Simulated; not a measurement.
SrAs2Ru2:

```xyz
5
Lattice="-2.0874 2.0874 5.7005 2.0874 -2.0874 5.7005 2.0874 2.0874 -5.7005" Properties=species:S:1:pos:R:3 pbc="T T T"
Ru    0.0000    2.0874    2.8502
Ru    2.0874    0.0000    2.8502
Sr    0.0000    0.0000    0.0000
As    0.0000    0.0000    4.0676
As    0.0000    0.0000    7.3334
```

The cell is a database's computed one.

Base run:

* Program: an electronic-structure code
* Functional: PBEsol
* Potentials or basis: built-in PAW
* Cutoff: 420 eV
* Density cutoff: 1680 eV
* k mesh: 7 × 7 × 7
* Occupations: fermi-dirac, width 0.05 eV
* Spin: spin-orbit coupling, no magnetisation

Its results: band gap on the k mesh none (metal or under the smearing width); pressure -2.5 GPa; largest force 0.069 eV/Å.

**Question.** After a change of settings the same cell gave: band gap on the k mesh none (metal or under the smearing width); pressure -5.5 GPa; largest force 0.151 eV/Å. Which change was it?
A. functional from PBEsol to LDA
B. functional from PBEsol to r2SCAN; cutoff from 420 eV to 500 eV; density cutoff from 1680 eV to 2000 eV; k mesh from 7 × 7 × 7 to 9 × 9 × 9
C. k mesh from 7 × 7 × 7 to 9 × 9 × 9; spin from spin-orbit coupling, no magnetisation to no spin polarisation; potential files from those of the base run to others of the same set
D. functional from PBEsol to r2SCAN; cutoff from 420 eV to 500 eV; density cutoff from 1680 eV to 2000 eV

**Answer.** A.

LDA binds more tightly than PBEsol, so the same cell stands under less pressure.

Caveats: the PAW data sets come from PBE, with cores solved anew for the run's functional, which leaves a small shift of forces and pressure.

Not every run made on this cell is shown here.

Wall time of the runs with 5 atoms in the input: PBEsol band structure, 10 s; LDA band structure with spin-orbit coupling, 1.8 min; PBEsol band structure with spin-orbit coupling, 2 min; r2SCAN band structure with spin-orbit coupling (2 runs), 2.3 to 2.9 min each. They ran on 2 threads of AMD EPYC 9R45 (Zen 5) or Intel Xeon 6975P-C (Granite Rapids). This isn't a like-for-like benchmark. The hosts were shared, and the program was a development build.
